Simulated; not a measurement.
# BaO (Fm-3m): a series of runs

The runs below take BaO through single point, with PBEsol.

Everything below comes from runs of the program. Logs are shortened: lines on timing, memory, paths and dates and some standing lists are left out, and cuts for length are marked.

### Step 1. The crystal as given

It takes space group Fm-3m (No. 225, cubic). The conventional cell has a = 5.500 Å, b = 5.500 Å, c = 5.500 Å, α = 90.00°, β = 90.00°, γ = 90.00°. Around Ba (site symmetry m-3m) lie 6 O at 2.75 Å. Around O (site symmetry m-3m) lie 6 Ba at 2.75 Å.

### Step 2. Single point, PBEsol, 19.55 Å³/atom (volume scaled by 0.94)

input.yaml reads:

```yaml
crystal:
  lattice:
    - [0.0, 2.693861799, 2.693861799]
    - [2.693861799, 0.0, 2.693861799]
    - [2.693861799, 2.693861799, 0.0]
  atoms:
    - { symbol: Ba, position: [0.0, 0.0, 0.0] }
    - { symbol: O, position: [0.5, 0.5, 0.5] }
kpoints:
  mp_grid: { grid: [8, 8, 8] }
scf:
  occupations: { method: fermi_dirac, width: 0.05 }
hamiltonian:
  xc: pbesol
  pseudopotentials: { kind: all_electron, lapw: { basis_error: 0.0005 } }
output:
  forces: true
  stress: true
  eigenvalues: true
```

Potentials or basis: all-electron LAPW, scalar-relativistic.

Run with:

```bash
dft run input.yaml --threads 1 --pin off --max-ram 3072MiB --backend cpu --events-out ev --progress --plain --runs-dir out
```

The log of the run:

```text
Warning: RAYON_NUM_THREADS=1 ignored (pool sized by the plan → 1); use --threads N
LAPW: plane waves up to 7.693 Å⁻¹, error target 5.0e-4 eV per atom; small_component_spin mean_spin; O in spheres of 1.264 Å, 6 of its electrons in bands, Dirac shells []; Ba in spheres of 1.430 Å, 28 of its electrons in bands, Dirac shells [] (how accurate: hamiltonian.pseudopotentials.lapw.basis_error, Limitations)
Engine: dft, aarch64-unknown-linux-gnu
Pseudopotentials: kind: all_electron
Pseudopotential: Ba, LAPW, valence charge 28, lapw/all_electron/scalar/gaussian/Ba, Koelling and Harmon's equation, gaussian nucleus
Pseudopotential: O, LAPW, valence charge 6, lapw/all_electron/scalar/gaussian/O, Koelling and Harmon's equation, gaussian nucleus
Functional definition: PBEsol
  exchange = pbesol_x
  correlation = pbesol_c
Crystal: 2 atoms, lattice volume = 39.098 Å³
Basis set: ecut = 225.4644473702739 eV, 307 PW (Γ), exchange–correlation at level 2
Bands: 21, of which v1, the nominal top of the filled ones, is band 17 counted from 1 (16 counted from 0)
Symmetry: 48 space group operations
Space group: Fm-3m (ITA 225), of the structure as read, at distance tolerance 3.4e-5 Å
k-points: 29 of 512
Non-local potential: Ba, projectors of the file, none
Non-local potential: O, projectors of the file, none
Initial density: superposition of atomic densities (chi_scale 0.1, normalization cell, long waves kept (reshape's long-wave potential 0.00 eV rms))
Initial wavefunctions: plane waves of lowest kinetic energy (no species holds an atomic orbital)
Functional: x = pbesol(κ = 0.804, μ = 0.12345679012345678), c = pbesol(β = 0.046)
iter 1 solved again at ethr=8.61e-3 eV; its pass at ethr=1.00e-1 eV (dr2=2.93e0 eV) is discarded
SCF iter   1: F=—  HF=-223332.136274 eV  |F-HF|=—  |Δ(HF+E_count)|=         —  Δρ=6.65e-2  dr2=2.92e0  ethr=8.61e-3  ⟨swp⟩=2.0  Hψ=4150  notcnv=0
preconditioner: auto → none  [insulator: Δε(μ)=4.590 eV  Ē_g=16.822 eV  σ=0.050 eV  W_gap=1.00  n_scr=14 (ndim 8)  ℏωp=23.8 eV  f_vac=0.000  D(μ)=0.00/eV (n_scr^D=0)  ε∞_Penn≈3.0]
SCF iter   2: F=—  HF=-223331.761010 eV  |F-HF|=—  |Δ(HF+E_count)|=   3.75e-1  Δρ=5.05e-2  dr2=1.62e0  ethr=8.60e-3  ⟨swp⟩=3.1  Hψ=2149  notcnv=0
SCF iter   3: F=—  HF=-223329.830532 eV  |F-HF|=—  |Δ(HF+E_count)|=    1.93e0  Δρ=1.82e-2  dr2=2.21e-1  ethr=4.77e-3  ⟨swp⟩=3.1  Hψ=2170  notcnv=0
SCF iter   4: F=—  HF=-223329.892409 eV  |F-HF|=—  |Δ(HF+E_count)|=         —  Δρ=1.25e-2  dr2=1.01e-1  ethr=6.49e-4  ⟨swp⟩=3.0  Hψ=2203  notcnv=0
the basis was enlarged: its passes take 216.9 KiB over the memory plan, 1 of 1 planned eigensolver slots
SCF iter   5: F=—  HF=-223329.812943 eV  |F-HF|=—  |Δ(HF+E_count)|=   7.95e-2  Δρ=9.91e-3  dr2=6.75e-2  ethr=2.98e-4  ⟨swp⟩=2.3  Hψ=2038  notcnv=0
iter 6 solved again at ethr=4.91e-7 eV; its pass at ethr=1.99e-4 eV (dr2=1.67e-4 eV) is discarded
SCF iter   6: F=—  HF=-223329.777790 eV  |F-HF|=—  |Δ(HF+E_count)|=   3.52e-2  Δρ=4.90e-4  dr2=1.65e-4  ethr=4.91e-7  ⟨swp⟩=2.8  Hψ=3286  notcnv=0
SCF iter   7: F=—  HF=-223329.777652 eV  |F-HF|=—  |Δ(HF+E_count)|=   1.38e-4  Δρ=2.81e-5  dr2=4.17e-7  ethr=4.85e-7  ⟨swp⟩=3.0  Hψ=2001  notcnv=0
SCF iter   8: F=-223329.777653 eV  HF=-223329.777653 eV  |F-HF|=9.53e-8  |Δ(HF+E_count)|=   8.90e-7  Δρ=8.84e-6  dr2=2.15e-8  ethr=1.23e-9  ⟨swp⟩=3.0  Hψ=2076  notcnv=0
SCF 1 converged in 8 iterations: F = -223329.777653 eV  dr2 = 2.15e-8
SCF converged after 8 iterations
Free energy (F): -223329.777653 eV
Harris-Foulkes:  -223329.777653 eV  (|F-HF|=9.53e-8)
Internal energy: -223329.777653 eV  (E = F + TS)
E sigma→0 (E₀):  -223329.777653 eV
Fermi energy:    13.425770 eV
--- Per-component energies (eV) ---
  E_band       = -2036.504656
  E_kinetic    = 237809.205898
  E_xc         = -5534.535767
  E_electrostatic = -455604.447783  (all electrons and nuclei)
  E_smearing   = -0.000000  (= −TS)
  E_closure    = 0.000000  (closes the sum)
  E_atoms      = -223317.278020  (free atoms, spherical and without spin; not in F)
  Σ components = -223329.777653   (vs F -223329.777653, Δ=0.00e0)
  Basis errors (estimates in eV, not in F): energy 2.2e-4 per atom: plane waves 2.0e-4 (1.0e-4 summed), levels above the bands 8.0e-57, relativity 8.1e-9, radial functions 1.6e-5, core shells 1.7e-8; eigenvalues (radial functions only) 2.2e-5; not estimated: angular momenta, meshes, grids; target (lapw.basis_error) 5.0e-4; muffin-tin radii O 1.264 Å, Ba 1.430 Å
--- Forces (eV/Å), atoms counted from 1 ---
  atom   1  Ba    -0.00000000     0.00000000     0.00000000
  atom   2  O      0.00000000     0.00000000    -0.00000000
  max |Σ_I F_I| component: 5.42e-31 eV/Å
--- Stress (GPa, compression-positive) ---
        4.998945      -0.000000       0.000000
       -0.000000       4.998945       0.000000
        0.000000       0.000000       4.998945
  P = ⅓ Tr σ = 4.9989 GPa (49.989 kbar)
--- Band table (eV; the first three rows and the last of 29) ---
  k-point 0: bands = ["-222.2001", "-159.4197", "-159.4197", "-159.4197", "-68.3614", "-68.3614", "-68.3614", "-68.3498", "-68.3498", "-13.2055", "-2.5876", "2.4892", "2.4892", "2.4892", "11.8809", "11.8809", "11.8809", "16.3764", "17.2172", "17.2172", "17.2172"]
  k-point 1: bands = ["-222.2001", "-159.4197", "-159.4197", "-159.4197", "-68.3614", "-68.3614", "-68.3614", "-68.3498", "-68.3498", "-13.1537", "-2.7314", "2.4454", "2.4679", "2.4679", "11.5463", "11.6713", "11.6713", "16.8790", "17.1369", "17.5050", "17.5050"]
  k-point 2: bands = ["-222.2001", "-159.4197", "-159.4197", "-159.4197", "-68.3613", "-68.3613", "-68.3613", "-68.3498", "-68.3498", "-13.0243", "-3.0798", "2.3466", "2.4179", "2.4179", "10.9140", "11.2237", "11.2237", "16.8205", "18.3001", "18.3001", "18.6834"]
  k-point 28: bands = ["-222.2001", "-159.4197", "-159.4197", "-159.4197", "-68.3613", "-68.3613", "-68.3612", "-68.3498", "-68.3497", "-12.7235", "-3.1357", "1.0984", "1.0984", "2.4201", "10.8583", "12.3176", "12.3176", "16.9817", "16.9817", "19.8266", "22.1404"]
```

It took 6.5 s on 1 thread of Arm Neoverse V2, shared host; peak memory 0.28 GiB.

Results:

```
Free energy            : -223329.7777 eV
Pressure               : 5.0 GPa
Band gap on the k mesh : 1.60 eV, direct
```

Caveat: spin-orbit coupling is left out, which moves the levels of the heavy elements.

### Step 3. Single point, PBEsol, 19.97 Å³/atom (volume scaled by 0.96)

input.yaml: that of step 2 with these lines changed.

```diff
@@ -2,5 +2,5 @@
   lattice:
-    - [0.0, 2.693861799, 2.693861799]
-    - [2.693861799, 0.0, 2.693861799]
-    - [2.693861799, 2.693861799, 0.0]
+    - [0.0, 2.7128332818, 2.7128332818]
+    - [2.7128332818, 0.0, 2.7128332818]
+    - [2.7128332818, 2.7128332818, 0.0]
   atoms:
```

Potentials or basis: all-electron LAPW, scalar-relativistic.

Run with:

```bash
dft run input.yaml --threads 1 --pin off --max-ram 3072MiB --backend cpu --events-out ev --progress --plain --runs-dir out
```

It took 6.5 s on 1 thread of Arm Neoverse V2, shared host; peak memory 0.28 GiB.

The run converged. Its results:

```
Free energy            : -223329.7983 eV
Pressure               : 3.0 GPa
Band gap on the k mesh : 1.70 eV, direct
```

Caveat: spin-orbit coupling is left out, which moves the levels of the heavy elements.

### Step 4. Single point, PBEsol, 20.38 Å³/atom (volume scaled by 0.98)

input.yaml: that of step 3 with these lines changed.

```diff
@@ -2,5 +2,5 @@
   lattice:
-    - [0.0, 2.7128332818, 2.7128332818]
-    - [2.7128332818, 0.0, 2.7128332818]
-    - [2.7128332818, 2.7128332818, 0.0]
+    - [0.0, 2.731543068, 2.731543068]
+    - [2.731543068, 0.0, 2.731543068]
+    - [2.731543068, 2.731543068, 0.0]
   atoms:
```

Run with:

```bash
dft run input.yaml --threads 1 --pin off --max-ram 3072MiB --backend cpu --events-out ev --progress --plain --runs-dir out
```

Wall time 6.4 s (1 thread of Arm Neoverse V2, shared host); peak memory 0.27 GiB.

Results (log left out):

- Free energy: -223329.8090 eV
- Pressure: 1.2 GPa
- Band gap on the k mesh: 1.78 eV, direct

Caveat: spin-orbit coupling is left out, which moves the levels of the heavy elements.

### Step 5. Single point, PBEsol, 20.80 Å³/atom

input.yaml: that of step 4 with these lines changed.

```diff
@@ -2,5 +2,5 @@
   lattice:
-    - [0.0, 2.731543068, 2.731543068]
-    - [2.731543068, 0.0, 2.731543068]
-    - [2.731543068, 2.731543068, 0.0]
+    - [0.0, 2.75, 2.75]
+    - [2.75, 0.0, 2.75]
+    - [2.75, 2.75, 0.0]
   atoms:
```

Run with:

```bash
dft run input.yaml --threads 1 --pin off --max-ram 3072MiB --backend cpu --events-out ev --progress --plain --runs-dir out
```

It took 6.6 s on 1 thread of Arm Neoverse V2, shared host; peak memory 0.28 GiB.

The run converged. Its results:

```
Free energy            : -223329.8109 eV
Pressure               : -0.4 GPa
Band gap on the k mesh : 1.86 eV, direct
```

Caveat: spin-orbit coupling is left out, which moves the levels of the heavy elements.

### Step 6. Single point, PBEsol, 21.21 Å³/atom (volume scaled by 1.02)

input.yaml: that of step 5 with these lines changed.

```diff
@@ -2,5 +2,5 @@
   lattice:
-    - [0.0, 2.75, 2.75]
-    - [2.75, 0.0, 2.75]
-    - [2.75, 2.75, 0.0]
+    - [0.0, 2.7682124513, 2.7682124513]
+    - [2.7682124513, 0.0, 2.7682124513]
+    - [2.7682124513, 2.7682124513, 0.0]
   atoms:
```

Potentials or basis: all-electron LAPW, scalar-relativistic.

Run with:

```bash
dft run input.yaml --threads 1 --pin off --max-ram 3072MiB --backend cpu --events-out ev --progress --plain --runs-dir out
```

Wall time 7.2 s (1 thread of Arm Neoverse V2, shared host); peak memory 0.28 GiB.

The run converged. Its results:

* Free energy: -223329.8050 eV
* Pressure: -1.8 GPa
* Band gap on the k mesh: 1.93 eV, direct

Caveat: spin-orbit coupling is left out, which moves the levels of the heavy elements.

### Step 7. Single point, PBEsol, 21.63 Å³/atom (volume scaled by 1.04)

input.yaml: that of step 6 with these lines changed.

```diff
@@ -2,5 +2,5 @@
   lattice:
-    - [0.0, 2.7682124513, 2.7682124513]
-    - [2.7682124513, 0.0, 2.7682124513]
-    - [2.7682124513, 2.7682124513, 0.0]
+    - [0.0, 2.7861883605, 2.7861883605]
+    - [2.7861883605, 0.0, 2.7861883605]
+    - [2.7861883605, 2.7861883605, 0.0]
   atoms:
```

Run with:

```bash
dft run input.yaml --threads 1 --pin off --max-ram 3072MiB --backend cpu --events-out ev --progress --plain --runs-dir out
```

Wall time 7.1 s (1 thread of Arm Neoverse V2, shared host); peak memory 0.28 GiB.

Results (log left out):

```yaml
Free_energy: -223329.7920 eV
Pressure: -3.1 GPa
Band_gap_on_the_k_mesh: 2.00 eV, direct
```

Caveat: spin-orbit coupling is left out, which moves the levels of the heavy elements.

### Step 8. Single point, PBEsol, 22.04 Å³/atom (volume scaled by 1.06)

input.yaml: that of step 7 with these lines changed.

```diff
@@ -2,5 +2,5 @@
   lattice:
-    - [0.0, 2.7861883605, 2.7861883605]
-    - [2.7861883605, 0.0, 2.7861883605]
-    - [2.7861883605, 2.7861883605, 0.0]
+    - [0.0, 2.8039352617, 2.8039352617]
+    - [2.8039352617, 0.0, 2.8039352617]
+    - [2.8039352617, 2.8039352617, 0.0]
   atoms:
```

Run with:

```bash
dft run input.yaml --threads 1 --pin off --max-ram 3072MiB --backend cpu --events-out ev --progress --plain --runs-dir out
```

Wall time 7.1 s (1 thread of Arm Neoverse V2, shared host); peak memory 0.28 GiB.

The run converged. Its results:

* Free energy: -223329.7727 eV
* Pressure: -4.3 GPa
* Band gap on the k mesh: 2.06 eV, direct

Caveat: spin-orbit coupling is left out, which moves the levels of the heavy elements.
